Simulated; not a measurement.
# What moves the field gradients of CaWO₄?

Cell of run 1: a structure deposited in the COD.

```
Ca W O
1.0
    -2.62145    2.62145    5.68685
     2.62145   -2.62145    5.68685
     2.62145    2.62145   -5.68685
Ca W O
2 2 8
Direct
  0.25000 0.75000 0.50000
  0.50000 0.50000 0.00000
  0.75000 0.25000 0.50000
  0.00000 0.00000 0.00000
  0.59420 0.48630 0.40930
  0.23630 0.32700 0.39210
  0.07700 0.18490 0.59070
  0.93490 0.84420 0.60790
  0.15580 0.76370 0.09070
  0.51370 0.92300 0.10790
  0.67300 0.06510 0.90930
  0.81510 0.40580 0.89210
```

Atoms are numbered from 1 in the order listed; like atoms form one site, named after its first atom.

Relaxed positions (PBE, cell held):

```
CELL_PARAMETERS angstrom
-2.62145 2.62145 5.68685
2.62145 -2.62145 5.68685
2.62145 2.62145 -5.68685
ATOMIC_POSITIONS crystal
Ca 0.25000 0.75000 0.50000
Ca 0.50000 0.50000 0.00000
W 0.75000 0.25000 0.50000
W 0.00000 0.00000 0.00000
O 0.59346 0.49008 0.41095
O 0.24008 0.32913 0.39662
O 0.07913 0.18251 0.58905
O 0.93251 0.84346 0.60338
O 0.15654 0.75992 0.08905
O 0.50992 0.92087 0.10338
O 0.67087 0.06749 0.91095
O 0.81749 0.40654 0.89662
```

All runs are DFT with the program (plane waves and PAW, scalar-relativistic unless spin–orbit coupling is named, Γ-centred meshes, Fermi–Dirac smearing where given) in this cell.

Run 1: PBE, atoms as given; 420 eV, 7×7×7 k-points, smearing 0.01 eV.
Run 2: r2SCAN, atoms as given; 500 eV, 7×7×7 k-points, smearing 0.01 eV.
Run 3: PBE, atoms relaxed; 420 eV, 7×7×7 k-points, smearing 0.01 eV.
Run 4: r2SCAN, at the relaxed atoms; 500 eV, 7×7×7 k-points, smearing 0.01 eV.
Run 5: r2SCAN, atoms relaxed; 500 eV, 7×7×7 k-points, smearing 0.01 eV.

```csv
run,Ca V_zz (η),W V_zz (η),O V_zz (η)
1,-1.34 (0.00),15.11 (0.00),2.05 (0.55)
2,?,?,?
3,-1.28 (0.00),15.00 (0.00),2.27 (0.49)
4,-1.32 (0.00),15.13 (0.00),2.53 (0.45)
5,-1.31 (0.00),15.15 (0.00),2.40 (0.47)
```

V_zz in 10²¹ V/m².

(1) Estimate the row of run 2.

## Answers

(1) Ca: -1.37 (0.00); W: 15.23 (0.00); O: 2.29 (0.50). It lies nearest to run 5, from whose tensors on these sites it differs by 0.12 at most (largest principal value of the difference, on O). Taken one at a time, the positions of the atoms (as given or relaxed) move the tensors on these sites by up to 0.26 (largest principal value of the change, on O), the functional (r2SCAN with its higher cutoff) by 0.26 (O).

Without spin–orbit coupling the gradients at and beside W can be off by some per cent, at some sites by more. In runs 1, 2, 4 the atoms aren't at the calculated equilibrium (largest force 0.81, 0.34, 0.47 eV/Å). The cell isn't the equilibrium one in run 1 (calculated pressure 6 GPa), and the entry's cell may itself be off.

Timing: 5 timed runs behind this (inputs of 12 atoms) needed 78 s to 6.6 min of wall time each (median 2.8 min), on one thread of Arm Neoverse N1. Launch command: `dft run input.yaml --threads 1 --pin off --max-ram 3072MiB --backend cpu --events-out ev --progress --plain --runs-dir out`. The hosts were shared, and the program was a development build.
